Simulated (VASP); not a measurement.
# Bi8Te3Se8 (a cell with a defect) in VASP: further runs

One crystal, Bi8Te3Se8 (a cell with a defect), is run at these levels: PBE; tasks: single point.

All numbers are computed with VASP 6.6.1; they aren't measurements. Logs are shortened: lines on timing, memory, paths and dates and some standing lists are left out, and cuts for length are marked.

## Step 1: Starting point

The cell holds a defect, 19 atoms: a = 8.414 Å, b = 8.414 Å, c = 10.065 Å, α = 77.94°, β = 102.06°, γ = 120.00°.

## Step 2: Single point, PBE

File INCAR:

```
PREC = Accurate ; ENCUT = 520
EDIFF = 1E-6 ; ISMEAR = -1
SIGMA = 0.05 ; LREAL = Auto
LASPH = True ; NELM = 100
ALGO = Fast ; ISIF = 2
LWAVE = False ; LCHARG = False
GGA = PE ; NBANDS = 108
```

File KPOINTS:

```
Automatic mesh
0
Gamma
  2 2 2
```

File POSCAR:

```
Bi8Te3Se8
1.0
    8.4139566700     -0.0000005800     -0.0000001400
   -4.2069778400      7.2867005100      0.0000000700
   -2.1034889200      1.2144501800      9.7679960400
Bi Se Te
8 8 3
Direct
    0.1702269591      0.2590874201      0.1949381427
    0.3204187152      0.2145836723      0.7953716400
    0.1793023454      0.7855348546      0.2033404766
    0.3308175258      0.7409981392      0.8047128564
    0.6892538690      0.2544026441      0.1975564968
    0.7901318144      0.2416381388      0.7219717396
    0.7103053312      0.7586311624      0.2778601706
    0.8112951539      0.7453755179      0.8014304090
    0.1524458751      0.4223561379      0.6531353991
    0.3939232429      0.1092496968      0.3622852664
    0.1057309306      0.8893369042      0.6367230215
    0.3476256423      0.5774661092      0.3455725201
    0.5973952353      0.4511197610      0.6309050523
    0.9061279650      0.1025510845      0.3870290389
    0.5939769990      0.8973094131      0.6123136205
    0.9025027088      0.5483228358      0.3677707355
   -0.0034715532      0.5116031415     -0.0150215086
    0.7487465787     -0.0019935474     -0.0009816645
    0.5032268618      0.4872551884      0.0143667172
```

Potentials or basis: VASP PAW PBE potentials, release 64 (Bi_d, Se, Te).

Run with:

```bash
$ cat potpaw_PBE.64/Bi_d/POTCAR potpaw_PBE.64/Se/POTCAR potpaw_PBE.64/Te/POTCAR > POTCAR
$ mpirun -np 1 vasp_std > vasp.out
```

OUTCAR:

```text
PREC = Accurate
   ENCUT = 520
   EDIFF = 1E-6
   ISMEAR = -1
   LREAL = Auto
   LASPH = True
   NELM = 100
   ISIF = 2
   GGA = PE

 ion  position               nearest neighbor table
   1  0.170  0.259  0.195-  10 2.85  14 2.87  12 2.91  19 3.18  17 3.32  18 3.52
   2  0.320  0.215  0.795-   9 2.77  13 2.78  11 3.00  19 3.11
   3  0.179  0.786  0.203-  12 2.78  16 2.78  10 2.99  17 3.11
   4  0.331  0.741  0.805-  11 2.85  15 2.86   9 2.91  17 3.19  19 3.32  18 3.49
   5  0.689  0.254  0.198-  10 2.87  16 2.88  14 2.91  19 3.17  17 3.28  18 3.49
   6  0.790  0.242  0.722-   9 2.81  15 2.85  13 2.85  18 3.07  17 3.44
   7  0.710  0.759  0.278-  12 2.81  14 2.85  16 2.85  18 3.07  19 3.45
   8  0.811  0.745  0.801-  11 2.87  13 2.89  15 2.91  17 3.17  19 3.28  18 3.47
   9  0.152  0.422  0.653-   2 2.77   6 2.81   4 2.91
  10  0.394  0.109  0.362-   1 2.85   5 2.87   3 2.99
  11  0.106  0.889  0.637-   4 2.85   8 2.87   2 3.00
  12  0.348  0.577  0.346-   3 2.78   7 2.81   1 2.91
  13  0.597  0.451  0.631-   2 2.78   6 2.85   8 2.89
  14  0.906  0.103  0.387-   7 2.85   1 2.87   5 2.91
  15  0.594  0.897  0.612-   6 2.85   4 2.86   8 2.91
  16  0.903  0.548  0.368-   3 2.78   7 2.85   5 2.88
  17  0.997  0.512  0.985-   3 3.11   8 3.17   4 3.19   5 3.28   1 3.32   6 3.44
  18  0.749  0.998  0.999-   6 3.07   7 3.07   8 3.47   4 3.49   5 3.49   1 3.52
  19  0.503  0.487  0.014-   2 3.11   5 3.17   1 3.18   8 3.28   4 3.32   7 3.45

  LATTYP: Found a base centered monoclinic cell.
 ALAT       =    14.5734004502
 B/A-ratio  =     0.5773502686
 C/A-ratio  =     0.6906727719
 COS(beta)  =    -0.2413106079

  Lattice vectors:

 A1 = (   4.2069778400,  -7.2867005100,  -0.0000000700)
 A2 = (   8.4139566700,  -0.0000005800,  -0.0000001400)
 A3 = (  -2.1034889200,   1.2144501800,   9.7679960400)

Analysis of symmetry for initial positions (statically):
=====================================================================
 Subroutine PRICEL returns:
 Original cell was already a primitive cell.

 Routine SETGRP: Setting up the symmetry group for a
 base centered monoclinic supercell.

 Subroutine GETGRP returns: Found  1 space group operations
 (whereof  1 operations were pure point group operations)
 out of a pool of  4 trial point group operations.

The static configuration has the point symmetry C_1 .

Analysis of symmetry for dynamics (positions and initial velocities):
=====================================================================
 Subroutine PRICEL returns:
 Original cell was already a primitive cell.

 Routine SETGRP: Setting up the symmetry group for a
 base centered monoclinic supercell.

 Subroutine GETGRP returns: Found  1 space group operations
 (whereof  1 operations were pure point group operations)
 out of a pool of  4 trial point group operations.

The dynamic configuration has the point symmetry C_1 .

 Subroutine INISYM returns: Found  1 space group operations
 (whereof  1 operations are pure point group operations),
 and found     1 'primitive' translations

----------------------------------------------------------------------------------------

                                     Primitive cell

  volume of cell :     598.8756

  direct lattice vectors                    reciprocal lattice vectors
     8.413956670 -0.000000580 -0.000000140     0.118850154  0.068618157  0.017062522
    -4.206977840  7.286700510  0.000000070     0.000000009  0.137236331 -0.017062524
    -2.103488920  1.214450180  9.767996040     0.000000002 -0.000000000  0.102375144

  length of vectors
     8.413956670  8.413956671 10.065450885     0.138292950  0.138292950  0.102375144

  position of ions in fractional coordinates (direct lattice)
     0.170226959  0.259087420  0.194938143
     0.320418715  0.214583672  0.795371640
     0.179302345  0.785534855  0.203340477
     0.330817526  0.740998139  0.804712856
     0.689253869  0.254402644  0.197556497
     0.790131814  0.241638139  0.721971740
[... 11 lines left out ...]
     0.748746579  0.998006453  0.999018335
     0.503226862  0.487255188  0.014366717

  ion indices of the primitive-cell ions
   primitive index   ion index
                 1           1
                 2           2
                 3           3
                 4           4
                 5           5
                 6           6
[... 11 lines left out ...]
                18          18
                19          19

----------------------------------------------------------------------------------------

 KPOINTS: Automatic mesh

Automatic generation of k-mesh.
 Grid dimensions read from file:
 generate k-points for:    2    2    2

 Generating k-lattice:

  Cartesian coordinates                     Fractional coordinates (reciprocal lattice)
     0.059425077  0.034309079  0.008531261     0.500000000  0.000000000  0.000000000
     0.000000005  0.068618165 -0.008531262     0.000000000  0.500000000 -0.000000000
     0.000000001 -0.000000000  0.051187572     0.000000000  0.000000000  0.500000000

  Length of vectors
     0.069146475  0.069146475  0.051187572

  Shift w.r.t. Gamma in fractional coordinates (k-lattice)
     0.000000000  0.000000000  0.000000000

 Subroutine IBZKPT returns following result:
 ===========================================

 Found      8 irreducible k-points:

 Following reciprocal coordinates:
            Coordinates               Weight
  0.000000  0.000000  0.000000      1.000000
  0.500000 -0.000000 -0.000000      1.000000
  0.000000  0.500000  0.000000      1.000000
  0.500000  0.500000 -0.000000      1.000000
  0.000000 -0.000000  0.500000      1.000000
  0.500000  0.000000  0.500000      1.000000
  0.000000  0.500000  0.500000      1.000000
  0.500000  0.500000  0.500000      1.000000
   k-points           NKPTS =      8   k-points in BZ     NKDIM =      8   number of bands    NBANDS=    108
   number of dos      NEDOS =    301   number of ions     NIONS =     19
   total plane-waves  NPLWV = 327680
   dimension x,y,z NGX =    64 NGY =   64 NGZ =   80
   dimension x,y,z NGXF=   128 NGYF=  128 NGZF=  160
   ions per type =               8   8   3
   NGX,Y,Z   is equivalent  to a cutoff of  12.65, 12.65, 13.21 a.u.
   NGXF,Y,Z  is equivalent  to a cutoff of  25.29, 25.29, 26.43 a.u.
 SYSTEM =  unknown system
   PREC   = accura    normal or accurate (medium, high low for compatibility)
   ISTART =      0    job   : 0-new  1-cont  2-samecut
   ICHARG =      2    charge: 1-file 2-atom 10-const
   ISPIN  =      1    spin polarized calculation?
   LNONCOLLINEAR =      F non collinear calculations
   LSORBIT =      F    spin-orbit coupling
   LASPH  =      T    aspherical Exc in radial PAW
   ENCUT  =  520.0 eV  38.22 Ry    6.18 a.u.  15.64 15.64 18.72*2*pi/ulx,y,z
   NELM   =    100;   NELMIN=  2; NELMDL= -5     # of ELM steps
   EDIFF  = 0.1E-05   stopping-criterion for ELM
   LREAL  =      T    real-space projection
   EDIFFG = 0.1E-04   stopping-criterion for IOM
   NSW    =      0    number of steps for IOM
   IBRION =     -1    ionic relax: 0-MD 1-quasi-New 2-CG
   NFREE  =      0    steps in history (QN), initial steepest desc. (CG)
   ISIF   =      2    stress and relaxation
   ISYM   =      2    0-nonsym 1-usesym 2-fastsym
   POTIM  = 0.5000    time-step for ionic-motion
   TEBEG  =    0.0;   TEEND  =   0.0 temperature during run
   PSTRESS=    0.0 pullay stress
   NELECT =     186.0000    total number of electrons
   NUPDOWN=      -1.0000    fix difference up-down
   EMIN   =  10.00;   EMAX   =-10.00  energy-range for DOS
   EFERMI =   0.00;   METHOD = LEGACY
   ISMEAR =    -1;   SIGMA  =   0.05  broadening in eV -4-tet -1-fermi 0-gaus
   EFERMI_NEDOS =   21; number of points for ismear=-14 and -15
   IALGO  =     68    algorithm
   IMIX   =      4    mixing-type and parameters
     AMIX     =   0.40;   BMIX     =  1.00
     AMIX_MAG =   1.60;   BMIX_MAG =  1.00
  volume/ion in A,a.u.               =      31.52       212.71
  Fermi-wavevector in a.u.,A,eV,Ry     =   1.108665  2.095073 16.723433  1.229138
  Thomas-Fermi vector in A             =   2.245195
   LORBIT       =      0    0 simple, 1 ext, 2 COOP (PROOUT), +10 PAW based schemes
   GGA     = PE    functional components
   LHFCALC =     F    Hartree Fock is set to
   AEXX    =    0.0000 exact exchange contribution
   IVDW    =     0    specifies the selected vdW correction
   LEPSILON=     F    determine dielectric tensor
   LRPA    =     F    only Hartree local field effects (RPA)
 non-spin polarized calculation
 RMM-DIIS sequential band-by-band and
  energy-cutoff  :      520.00
  volume of cell :      598.88
 maximum number of plane-waves:     16183
 NGX is ok and might be reduce to    64
   NGX = 31   NGY = 31   NGZ = 37

 number of electron     186.0000022 magnetization

 Free energy of the ion-electron system (eV)
  ---------------------------------------------------
  ext. energy  EPLUGINS =         0.00000000
  ---------------------------------------------------
  free energy    TOTEN  =       -71.65650342 eV

  energy without entropy =      -71.64224800  energy(sigma->0) =      -71.64937571

 E-fermi :   5.3799     XC(G=0):  -9.2135

 val. band max:        5.2269750653   @ k =   0.0000   0.5000   0.5000
 cond. band min:       5.5026117243   @ k =   0.0000  -0.0000   0.5000
 fundamental gap:      0.2756366590
 Fermi energy:         5.3798772841

 k-point     1 :       0.0000    0.0000    0.0000
  band No.  band energies     occupation
      1     -18.2552      2.00000
      2     -18.2522      2.00000
      3     -18.2300      2.00000
      4     -18.2272      2.00000
      5     -18.2252      2.00000
      6     -18.2224      2.00000
[... 97 lines left out ...]
    104       7.1227      0.00000
    105       7.1608      0.00000

 k-point     2 :       0.5000   -0.0000   -0.0000
  band No.  band energies     occupation
      1     -18.2543      2.00000
      2     -18.2512      2.00000
      3     -18.2282      2.00000
      4     -18.2253      2.00000
      5     -18.2233      2.00000
      6     -18.2203      2.00000
[... 640 lines left out ...]
 k-point     8 :       0.5000    0.5000    0.5000
  band No.  band energies     occupation
      1     -18.2549      2.00000
      2     -18.2519      2.00000
      3     -18.2289      2.00000
      4     -18.2260      2.00000
      5     -18.2251      2.00000
      6     -18.2224      2.00000
[... 97 lines left out ...]
    104       7.1160      0.00000
    105       7.3090      0.00000
 [bands above 105 left out]

------------------------ aborting loop because EDIFF is reached ----------------------------------------

  FORCE on cell =-STRESS in cart. coord.  units (eV):
  Direction    XX          YY          ZZ          XY          YZ          ZX
  --------------------------------------------------------------------------------------
  -------------------------------------------------------------------------------------
  Total        7.9358027      5.7762856      8.2186173     -0.2591060     -1.3890792      0.0737255
  in kB       21.2307237     15.4533483     21.9873401     -0.6931885     -3.7162161      0.1972386
  external PRESSURE =      19.5571374 kB  Pullay stress =       0.0000000 kB

 VOLUME and BASIS-vectors are now :
 -----------------------------------------------------------------------------
  energy-cutoff  :      520.00
  volume of cell :      598.88
      direct lattice vectors                 reciprocal lattice vectors
     8.413956670 -0.000000580 -0.000000140     0.118850154  0.068618157  0.017062522
    -4.206977840  7.286700510  0.000000070     0.000000009  0.137236331 -0.017062524
    -2.103488920  1.214450180  9.767996040     0.000000002 -0.000000000  0.102375144

 POSITION                                       TOTAL-FORCE (eV/Angst)
 -----------------------------------------------------------------------------------
     -0.06774      2.12463      1.90416         0.009554     -0.001448     -0.026840
      0.12018      2.52955      7.76919        -0.006103      0.000373      0.031384
     -2.22381      5.97090      1.98623         0.006356     -0.009229     -0.034001
     -2.02658      6.37672      7.86043        -0.009583     -0.017462      0.009742
      4.31353      2.09368      1.92973        -0.003205     -0.012973     -0.043553
      4.11291      2.63754      7.05222         0.004443     -0.029004     -0.003603
[... 11 lines left out ...]
     -0.00009      8.48543      9.75841        -0.000936      0.040535      0.019706
      2.15404      3.56793      0.14033         0.002164     -0.015411     -0.011170
 -----------------------------------------------------------------------------------
    total drift:                                0.006837     -0.022058     -0.003713

  FREE ENERGIE OF THE ION-ELECTRON SYSTEM (eV)
  ---------------------------------------------------
  free  energy   TOTEN  =       -71.6565034153 eV

  energy  without entropy=      -71.6422480019  energy(sigma->0) =      -71.64937571
```

Wall time 14 min (1 thread of Intel Xeon Platinum 8259CL at 2.50GHz (Skylake/Cascade Lake), shared host); peak memory 0.87 GiB.

Results:

```
Free energy            : -71.6565 eV
Pressure               : 2.0 GPa
Largest force          : 0.046 eV/Å
Band gap on the k mesh : 0.28 eV, indirect (least direct gap 0.49 eV)
```

Forces on the atoms (eV/Å):
```
Bi   0.010 -0.001 -0.027
Bi  -0.006  0.000  0.031
Bi   0.006 -0.009 -0.034
Bi  -0.010 -0.017  0.010
Bi  -0.003 -0.013 -0.044
Bi   0.004 -0.029 -0.004
Bi   0.007  0.018 -0.004
Bi   0.002 -0.011  0.032
Se  -0.014 -0.001  0.010
Se  -0.004  0.006  0.025
Se   0.006  0.008 -0.018
Se   0.001  0.003  0.003
Se   0.010 -0.001 -0.001
Se   0.002 -0.011  0.012
Se  -0.004  0.021 -0.007
Se  -0.012  0.008  0.009
Te   0.003  0.006 -0.001
Te  -0.001  0.041  0.020
Te   0.002 -0.015 -0.011
```

Stress tensor (GPa, compression positive):
```
 2.12 -0.07  0.02
-0.07  1.55 -0.37
 0.02 -0.37  2.20
```

Caveat: the k mesh is coarse (spacing up to 0.43 Å⁻¹), so the values aren't converged; spin-orbit coupling is left out, which as a rule narrows the gap of such compounds by several tenths of an eV. A hybrid or GW would open this gap; PBE tends to underestimate it.

## Step 3: Single point, PBE

File INCAR:

```
  PREC = Accurate
  ENCUT = 520
  EDIFF = 1E-7
  ISMEAR = -1
  SIGMA = 0.05
  LREAL = Auto
  LASPH = T
  NELM = 100
  ALGO = Fast
  ISIF = 2
  LWAVE = F
  LCHARG = F
  GGA = PE
  NBANDS = 108
```

KPOINTS is that of step 2.

File POSCAR:

```
Bi8Te3Se8
1.0
    8.4139566700     -0.0000005800     -0.0000001400
   -4.2069778400      7.2867005100      0.0000000700
   -2.1034889200      1.2144501800      9.7679960400
Bi Se Te
8 8 3
Direct
    0.1901256852      0.2822915868      0.2031148455
    0.3109531088      0.2018308251      0.7988951877
    0.1916039290      0.7967875224      0.1976434023
    0.3271316019      0.7412843283      0.8011249147
    0.6866899119      0.2552673567      0.1997938032
    0.7869223743      0.2302289384      0.7480546741
    0.6987854132      0.7647065751      0.2553341580
    0.8072632733      0.7258804403      0.7919386976
    0.1398310886      0.4180127503      0.6551840279
    0.3932725456      0.1033304737      0.3629370890
    0.1113631662      0.8959021216      0.6339013578
    0.3536291544      0.5925759573      0.3609457860
    0.5850991500      0.4240259494      0.6245519580
    0.8979771804      0.0976829573      0.3809856294
    0.6002908047      0.9024406715      0.6182019317
    0.8959570788      0.5639712160      0.3585237004
   -0.0039591695      0.5048969545     -0.0112387470
    0.8980623599     -0.0008793668      0.0008301729
    0.5040555489      0.4949538421      0.0103255607
```

Potentials or basis: VASP PAW PBE potentials, release 64 (Bi_d, Se, Te).

Run with:

```bash
$ cat potpaw_PBE.64/Bi_d/POTCAR potpaw_PBE.64/Se/POTCAR potpaw_PBE.64/Te/POTCAR > POTCAR
$ mpirun -np 1 vasp_std > vasp.out
```

Wall time 18 min (1 thread of Intel Xeon Platinum 8259CL at 2.50GHz (Skylake/Cascade Lake), shared host); peak memory 0.87 GiB.

The run converged. Its results:

| Quantity | Value |
| --- | --- |
| Free energy | -72.2673 eV |
| Pressure | 1.8 GPa |
| Largest force | 0.748 eV/Å |
| Band gap on the k mesh | none (metal or under the smearing width) |

Forces on the atoms (eV/Å):
```
Bi  -0.005  0.072  0.046
Bi  -0.049 -0.074  0.037
Bi   0.006  0.063 -0.072
Bi  -0.051  0.020 -0.013
Bi  -0.049  0.009 -0.009
Bi  -0.043 -0.050  0.166
Bi  -0.053  0.038 -0.155
Bi   0.014 -0.091 -0.028
Se  -0.102 -0.019  0.015
Se  -0.035 -0.034  0.011
Se  -0.027  0.025 -0.021
Se  -0.068  0.091  0.103
Se  -0.016 -0.129 -0.051
Se  -0.052 -0.034 -0.032
Se  -0.025  0.035  0.036
Se  -0.115  0.061 -0.049
Te  -0.031 -0.024  0.021
Te   0.748  0.010  0.026
Te  -0.046  0.031 -0.030
```

Stress tensor (GPa, compression positive):
```
 1.60 -0.10  0.04
-0.10  1.69  0.03
 0.04  0.03  2.17
```

Levels at points of the mesh, in eV from the Fermi level:
| k point | band 91 | band 92 | band 93 | band 94 | band 95 | band 96 |
| --- | --- | --- | --- | --- | --- | --- |
| (0.00, 0.00, 0.00) | -0.98 | -0.82 | -0.63 | -0.06 | 0.34 | 0.55 |
| (0.50, 0.00, 0.00) | -0.94 | -0.80 | -0.09 | 0.29 | 0.75 | 0.92 |
| (0.00, 0.50, 0.00) | -0.91 | -0.84 | -0.10 | 0.35 | 0.83 | 0.89 |
| (0.50, 0.50, 0.00) | -1.08 | -0.69 | 0.07 | 0.07 | 0.78 | 0.94 |
| (0.00, 0.00, 0.50) | -1.16 | -1.07 | -0.34 | 0.05 | 0.59 | 0.80 |
| (0.50, 0.00, 0.50) | -1.04 | -0.84 | -0.18 | 0.24 | 0.69 | 0.92 |
| (0.00, 0.50, 0.50) | -0.88 | -0.84 | -0.07 | 0.26 | 0.60 | 0.84 |
| (0.50, 0.50, 0.50) | -0.93 | -0.77 | -0.43 | 0.57 | 0.63 | 1.00 |

Caveat: the k mesh is coarse (spacing up to 0.43 Å⁻¹), so the values aren't converged; spin-orbit coupling is left out, which moves the levels of the heavy elements.

[end of part 1 of 2]
